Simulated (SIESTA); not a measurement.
**NaTiO2 under changes of volume**

One of the cells (10.613 Å³/atom); the others are scaled copies at fixed shape and fractional positions:

```xyz
4
Lattice="1.5066 0.8698 5.3990 -1.5066 0.8698 5.3990 0.0000 -1.7397 5.3990" Properties=species:S:1:pos:R:3 pbc="T T T"
Ti    0.0000    0.0000    8.0986
Na    0.0000    0.0000    0.0000
O     0.0000    0.0000    3.8257
O     0.0000    0.0000   12.3714
```

The cell comes from a database or a generator and needn't be the stable form of this composition.

* Program: SIESTA 5.4.2
* Functional: PBEsol
* Potentials or basis: PseudoDojo 0.4 standard (PBEsol files)
* Basis: DZP (energy shift 0.003 Ry; two zetas on semicore shells)
* Grid cutoff: 800 Ry
* Energy shift: 0.003 Ry
* k mesh: 10 × 10 × 10
* Occupations: fermi-dirac, width 0.05 eV
* Spin: no spin polarisation

```csv
volume (Å³/atom),energy over the lowest point (meV/atom),pressure (GPa),largest force (eV/Å)
9.976,13.14,9.2,0.815
10.188,3.94,4.9,0.584
10.401,0.00,1.2,0.372
10.613,?,?,?
10.825,6.06,-5.4,0.010
11.038,15.12,-8.1,0.179
```

Task: What does the run at 10.613 Å³/atom give?

Result: Energy over the lowest point 0.87 meV/atom; pressure -2.3 GPa; largest force 0.174 eV/Å.

Worked out: A Birch-Murnaghan fit of order 3 (a polynomial in V^(-2/3)) to the other rows has its minimum at 10.47 Å³/atom with B0 = V·E''(V) = 172 GPa and B' = 4.2 at fixed shape and positions, which overstates the stiffness. It gives 0.89 meV/atom at 10.613 Å³/atom, against the run's 0.87, and -dE/dV = -2.3 GPa, against -2.3.

Energies are extrapolated to zero smearing.

Caveats: the basis of atomic orbitals isn't converged, which shifts pressures, moduli and gaps; an odd number of electrons without spin polarisation forces a metal; a magnetic or distorted state may lie lower.

Timing: 6 timed runs behind this (PBEsol single point; inputs of 4 atoms) took 5.3 to 6.3 min of wall time each (median 5.9 min), on one thread of Intel Xeon 6975P-C (Granite Rapids). Launch command of the longest: `siesta < NaTiO2.fdf > NaTiO2.out 2>&1`. The hosts were shared with other jobs, which can slow a run.
